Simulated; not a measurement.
# Relaxing Ga₂Pt

The calculation used an electronic-structure code, DFT r2SCAN, scalar-relativistic, plane waves, PAW. (500 eV cutoff, 14×14×14 k-mesh, Gaussian smearing of 0.10 eV, no spin polarisation)

What was changed: relaxed at 40 GPa.

Spin–orbit coupling is left out, which can shift energies with elements as heavy as these.

Other phases may be more stable at this pressure.

Command:

```bash
dft run input.yaml --threads 1 --pin off --max-ram 2560MiB --backend cpu --events-out ev --progress --plain --runs-dir out
```

Input:

```yaml
crystal:
  lattice:
    - [0.0, 2.7829496821, 2.7829496821]
    - [2.7829496821, 0.0, 2.7829496821]
    - [2.7829496821, 2.7829496821, 0.0]
  atoms:
    - { symbol: Ga, position: [0.25, 0.25, 0.25] }
    - { symbol: Ga, position: [0.75, 0.75, 0.75] }
    - { symbol: Pt, position: [0.0, 0.0, 0.0] }
basis:
  ecutwfc: 500
kpoints:
  mp_grid: { grid: [14, 14, 14] }
hamiltonian:
  xc: r2scan
scf:
  occupations: { method: gaussian, width: 0.1 }
output:
  forces: true
  stress: true
  eigenvalues: true
relax:
  adjacent_minimum: "off"
  f_tol: 0.008
  max_steps: 50
  cell: { stress_tol: 0.08, p_target: 40.0 }
```

F is the free energy. Steps run on the plane waves of an earlier cell, but the last one, and at times one on the way, on a freshly chosen basis, so a repeated geometry can differ a little in energy. The relaxation lowers the enthalpy F + PV at the target pressure, so F itself can rise.

Steps:

| step | F − F(1) (eV) | largest force component (eV/Å) | V (Å³/atom) | P (GPa) |
| --- | --- | --- | --- | --- |
| 1 | 0.0000 | 0.000 | 14.369 | 41.67 |
| 2 | -0.0869 | 0.000 | 14.484 | 39.18 |
| 3 | -0.0587 | 0.000 | 14.446 | 39.99 |
| 4 | -0.0589 | 0.000 | 14.446 | 40.00 |

Relaxed structure:

```cif
data_structure
_symmetry_space_group_name_H-M 'P 1'
_symmetry_Int_Tables_number 1
_cell_length_a 3.9427
_cell_length_b 3.9427
_cell_length_c 3.9427
_cell_angle_alpha 60.000
_cell_angle_beta 60.000
_cell_angle_gamma 60.000
_cell_volume 43.34
loop_
_atom_site_label
_atom_site_type_symbol
_atom_site_fract_x
_atom_site_fract_y
_atom_site_fract_z
_atom_site_occupancy
Ga1 Ga 0.25000 0.25000 0.25000 1
Ga2 Ga 0.75000 0.75000 0.75000 1
Pt1 Pt 0.00000 0.00000 0.00000 1
```

It takes space group Fm-3m (No. 225, cubic). Conventional cell: a = 5.576 Å, b = 5.576 Å, c = 5.576 Å, α = 90.00°, β = 90.00°, γ = 90.00°. Around Ga (site symmetry -43m) lie 4 Pt at 2.41 Å. Pt (site symmetry m-3m) is surrounded by 8 Ga at 2.41 Å.

The run converged. It took 56 s on 1 thread of Arm Neoverse V1 (shared host), peak memory 0.54 GiB.